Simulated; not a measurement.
TiPd: a fit and a missing row

TiPd, Pm-3m, a = 3.132 Å. The structure is a COD entry; whether it is the stable form wasn't checked. The program: PBEsol, PAW, 420 eV, Γ-centred 14×14×14 mesh on 2 atoms, Gaussian smearing 0.10 eV; no spin polarisation. Symmetry fixes shape and atoms, so the cell is only scaled; pressure is positive in compression.

```tsv
V (Å³/atom)	P (GPa)
14.438	12.09
14.899	5.56
15.360	0.01
15.821	-4.69
16.282	?
```

Question: Take V0 = 15.360 Å³/atom, count pressures from its P0 = 0.01 GPa, fit the third-order Birch–Murnaghan form to the other rows, and predict the missing pressure.

Answer: With the Eulerian strain f = ½[(V0/V)^(2/3) − 1] and y = (P − P0)/[3f(1 + 2f)^(5/2)], the form is the line y = B0 + 1.5 B0 (B0′ − 4) f. Rows (f, y): 0.02107, 172.4; 0.01026, 171.4; -0.00976, 168.6. Means f = 0.007190, y = 170.80; Σ(Δf)² = 0.0004894, ΣΔfΔy = 0.06134; the slope is their ratio. y = 169.9 + 125.3 f GPa, so B0 = 169.9 GPa and B0′ = 4 + 2 × (125.3)/(3 × 169.9) = 4.49. At V = 16.282, f = -0.01906, y = 167.51 and P = -8.68 GPa. The run gave -8.67 GPa, so the fit is 0.01 GPa too low, within twice the rms miss on the fitted rows (0.008 GPa). The form still works here, 33 % of the fitted range beyond its end.

Wall times with 2 atoms in the input, where recorded: PBEsol single point (7 runs), 2.1 to 8.4 s each; PBEsol cell relaxation, 19 s. They ran on one thread of Intel Xeon 6975P-C (Granite Rapids) or Intel Xeon at 2.5 GHz (Skylake/Cascade Lake). The times give a sense of scale, and aren't a controlled comparison. The hosts were shared, so the times are rough. The program was a development build.
